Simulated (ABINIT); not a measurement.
The system is NbRh.

```xyz
2
Lattice="2.8420 0.0000 0.0000 0.0000 2.8420 0.0000 0.0000 0.0000 3.8090" Properties=species:S:1:pos:R:3 pbc="T T T"
Rh    1.4210    1.4210    1.9045
Nb    0.0000    0.0000    0.0000
```

Base run:

| Quantity | Value |
| --- | --- |
| Program | ABINIT 10.8.3 (patched build) |
| Functional | revPBE |
| Potentials or basis | JTH PAW PBE v2.0 |
| Cutoff | 517 eV |
| k mesh | 9 × 9 × 7 |
| Occupations | fermi-dirac, width 0.05 eV |
| Spin | no spin polarisation |

Its results: band gap on the k mesh none (metal or under the smearing width); pressure 9.5 GPa.

The run is repeated on the same cell with these changes: functional from revPBE to PBE. What comes out?

Band gap on the k mesh none (metal or under the smearing width); pressure 6.9 GPa.

PBE binds more tightly than revPBE, so the same cell stands under less pressure.

Caveats: the PAW data sets were made with another functional, which shifts forces and pressure a little (some runs).

Wall time of the runs with 2 atoms in the input: PBE single point, 36 s; revPBE single point, 36 s. They ran on one thread of Arm Neoverse V1. Launch command: `abinit run.abi > log 2>&1`. Each time covers all that its run computed. The hosts were shared, so the times are rough.
